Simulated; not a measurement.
## WN2: what symmetry allows forces and stress to be

```
CELL_PARAMETERS angstrom
1.43175 0.79161 5.37375
-1.46027 0.80389 5.37941
-0.00362 -1.67290 5.38839
ATOMIC_POSITIONS crystal
W 0.00000 0.00000 0.00000
N 0.20251 0.17714 0.13723
N 0.79749 0.82286 0.86277
```

Computed with an electronic-structure code, DFT PBE, scalar-relativistic, plane waves, PAW.

Cutoff 420 eV; k points 14×14×14 on the computed 3-atom cell (Γ-centred); Gaussian smearing, width 0.10 eV; no spin polarisation.

This distorted cell has space group P-1, with 2 operations.

Question: Without a calculation: in which directions can each atom feel a force?

Answer: A force must be left unchanged by every operation that keeps its atom in place, so it lies in the space that those operations leave fixed. Atoms that the group maps onto each other feel forces of one size.
| atom | site symmetry | operations at the site | equivalent to atom | allowed force (Cartesian) |
| --- | --- | --- | --- | --- |
| W1 | -1 | 2 | 1 | none |
| N2 | 1 | 1 | 2 | any direction |
| N3 | 1 | 1 | 2 | any direction |

That leaves 3 independent force components of 9. A relaxation in this cell that keeps the symmetry moves the atoms in these directions alone.

Question: And the stress tensor?

Answer: It must be invariant under the point group, which leaves 6 independent components.

Question: Do the computed values obey this?

Answer: Yes. Forces (eV/Å):
```
W1   0.000  0.000  0.000
N2   1.627 -0.105 -0.509
N3  -1.627  0.105  0.509
```

Stress (GPa, compression positive, xx yy zz yz xz xy): -19.47 -7.21 -17.89 -0.70 1.23 -6.22. The program imposes the same operations on density, forces and stress, so this confirms the analysis and is no independent test of the calculation.

Spin–orbit coupling is left out, which can shift energies with elements as heavy as these.

Cost: the PBE single point behind this (3 atoms in its input) took 38 s (wall time) on one thread (processor not recorded). The program was a development build.
